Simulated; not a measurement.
# Property card for MoSeS

All numbers below come from DFT PBEsol, scalar-relativistic, plane waves, PAW.

Cutoff 420 eV; k points 12×12×2 on the computed 6-atom cell (Γ-centred); Gaussian smearing, width 0.02 eV; no spin polarisation.

The structure is relaxed at this level of theory with its symmetry kept. Whether it is the stable form of this composition wasn't checked.

```xyz
6
Lattice="3.2024 0.0000 0.0000 -1.6012 2.7734 0.0000 0.0000 0.0000 22.0636" Properties=species:S:1:pos:R:3 pbc="T T T"
Mo    0.0000    1.8489    3.4324
Mo    1.6012    0.9245    9.8469
Se    0.0000    1.8489   11.5340
Se    0.0000    1.8489    8.1577
S     1.6012    0.9245    1.8952
S     1.6012    0.9245    4.9719
```

```
Space group                                                                                                                                 : P3m1 (No. 156)
Volume per atom                                                                                                                             : 32.66 Å³
Formation energy from the elements' standard states (uncorrected)                                                                           : -0.827 eV/atom
Kohn–Sham band gap                                                                                                                          : 0.88 eV, direct at K
Löwdin character of the top 1 eV of the valence band                                                                                        : Mo 4d 54 %, Se 4p 37 %
Löwdin character of the lowest 1 eV of the conduction band                                                                                  : Mo 4d 63 %, S 3p 24 %
Electron masses at the edge by Cartesian direction of the standard setting (m_e; degenerate bands sorted by energy; no spin-orbit coupling) : x: 0.40; y: 0.40; z: over 30
Hole masses at the edge by Cartesian direction of the standard setting (m_e; degenerate bands sorted by energy; no spin-orbit coupling)     : x: 0.71; y: 0.71; z: over 30
Bader charges (e)                                                                                                                           : Mo (1 in the cell) 1.21, Mo (1 in the cell) 0.91, Se (1 in the cell) -0.46, Se (1 in the cell) -0.45, S (1 in the cell) -0.61, S (1 in the cell) -0.61
```

Each cell of MoSeS holds layers, and where no dispersion correction was added their binding is poorly described.

A ferromagnetic start lost its moments in a first run, so spin was left out; other magnetic orders weren't tried.

Cost: 11 of the runs behind this took 0.53 s to 2.7 min of wall time each (median 2 min), on 1 to 8 threads of Arm Neoverse V1 or Intel Xeon Platinum 8488C (Sapphire Rapids), where recorded. Among them: PBEsol fixed-volume relaxation (4 runs), 2 to 2.4 min each on 2 threads; PBEsol single point, 2.4 min on 2 threads; PBEsol cell relaxation, 2.7 min on 2 threads. Launch command of the longest: `dft run input.yaml --threads 2 --pin off --max-ram 5120MiB --backend cpu --events-out ev --progress --plain --runs-dir out`. The times give a sense of scale, and aren't a controlled comparison. Some hosts were shared, and the program was a development build.
